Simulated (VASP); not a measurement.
InTe:

```xyz
2
Lattice="0.0000 3.1434 3.1434 3.1434 0.0000 3.1434 3.1434 3.1434 0.0000" Properties=species:S:1:pos:R:3 pbc="T T T"
In    0.0000    0.0000    0.0000
Te    3.1434    3.1434    3.1434
```

- Program: VASP 6.6.1
- Task: relaxation of cell and atoms
- Functional: PBE
- Dispersion: D3(BJ)
- Potentials or basis: VASP PAW PBE potentials, release 64 (In_d, Te)
- Cutoff: 600 eV
- k mesh: 12 × 12 × 12
- Occupations: gaussian, width 0.1 eV
- Spin: no spin polarisation

At the start: pressure -2.0 GPa; volume 31.06 Å³/atom.

Problem. Where does the relaxation end?

Solution. Over 3 steps the energy falls by 9.8 meV/atom and the volume is 29.57 Å³/atom (-4.8 %); space group Fm-3m (No. 225, to 0.05 Å).

Step by step:
```
step  energy change (eV)  largest force (eV/Å)  pressure (GPa)  volume (Å³)
   1              0.0000                0.0000           -2.02        62.12
   2             -0.0191                0.0000            0.39        58.66
   3             -0.0197                0.0000            0.01        59.14
```

Final structure:
```yaml
crystal:
  lattice:
    - [0.00000, 3.09233, 3.09233]
    - [3.09233, 0.00000, 3.09233]
    - [3.09233, 3.09233, 0.00000]
  atoms:
    - { symbol: In, position: [0.00000, 0.00000, 0.00000] }
    - { symbol: Te, position: [0.50000, 0.50000, 0.50000] }
```

Caveat: pairwise dispersion overbinds metals, which lowers pressure and volume.

Cost: the PBE+D3(BJ) cell relaxation behind this (2 atoms in its input) needed 59 s on one MPI rank of Intel Xeon 6975P-C (Granite Rapids). Launch command: `mpirun -np 1 vasp_std > vasp.out`. The host was shared, so the time is rough.
